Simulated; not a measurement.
Input and command of a plane-wave DFT calculation:

```yaml
crystal:
  lattice:
    - [3.6802650036, 0.0, 0.0]
    - [0.0, 3.6802650036, 0.0]
    - [0.0, 0.0, 10.7503394937]
  atoms:
    - { symbol: Zn, position: [-0.0504284701, 0.0457923819, 0.0133174472] }
    - { symbol: Zn, position: [0.4550339651, 0.4897809501, 0.5129008848] }
    - { symbol: Cl, position: [0.0452297948, 0.5690913888, 0.0894958865] }
    - { symbol: Cl, position: [0.0457823468, 0.3621874278, 0.6547567709] }
    - { symbol: Cl, position: [0.5084892384, -0.0363228942, 0.3891674774] }
    - { symbol: Cl, position: [0.4958931249, 0.0694707456, 0.8403615332] }
basis:
  ecutwfc: 420
kpoints:
  mp_grid: { grid: [6, 6, 2] }
hamiltonian:
  xc: pbe
  dispersion: d3bj
scf:
  occupations: { method: gaussian, width: 0.05 }
output:
  forces: true
  stress: true
  eigenvalues: true
relax:
  adjacent_minimum: "off"
  f_tol: 0.01
  max_steps: 80
  cell: { stress_tol: 0.1 }
```

```bash
dft run input.yaml --threads 1 --pin off --max-ram 2560MiB --backend cpu --events-out ev --progress --plain --runs-dir out
```

Processor: INTEL(R) XEON(R) PLATINUM 8581C CPU @ 2.30GHz (Emerald Rapids), 1 thread, on a host shared with other jobs.

Question: Estimate time, memory and problem size.

Answer: About 68 s on 1 thread of INTEL(R) XEON(R) PLATINUM 8581C CPU @ 2.30GHz (Emerald Rapids), on a shared host, peak memory 0.51 GiB. It solves 32 bands at 40 k points (the mesh reduced by the symmetry that the task leaves, which can be less than the crystal's) with about 2841 plane waves (on the last cell), in 52 SCF iterations over 7 ionic steps.
